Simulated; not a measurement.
Take a crystal in which Se has been replaced by Te on all its sites, with the cell rescaled by a rough guess (in some cases also distorted within its space group) and nothing relaxed:

```
CELL_PARAMETERS angstrom
2.30944 1.33335 7.12902
-2.30944 1.33335 7.12902
0.00000 -2.66671 7.12902
ATOMIC_POSITIONS crystal
Zn 0.50476 0.50476 0.50476
Cd 0.99907 0.99907 0.99907
Te 0.12935 0.12935 0.12935
Te 0.61683 0.61683 0.61683
```

Level of theory: DFT PBE, scalar-relativistic, plane waves, PAW.

Plane waves to 420 eV, a k mesh through Γ of 9×9×9 on the computed 4-atom cell and Gaussian smearing (0.02 eV); no spin polarisation.

(1) Will this cell want to expand or contract, and how hard?

(2) Is it a metal on this mesh?

(3) What is its energy against the elements in their standard states?

Spin-orbit coupling is left out, which matters for the bands of heavy elements. An odd mesh misses points on the zone edge, so a gap read on it can be too wide.

Results:

(1) The pressure is 1.0 GPa (positive in compression), so the cell would expand.

(2) No: the gap is 0.82 eV, the least direct gap 0.82 eV.

(3) -0.384 eV/atom at this unrelaxed geometry, with the elements in the same functional.

Time and hardware: 4 timed runs behind this (inputs of 2 to 4 atoms) took 10 to 25 s of wall time each, on one thread (processor not recorded). Among them: PBE single point, 25 s. The program was a development build.
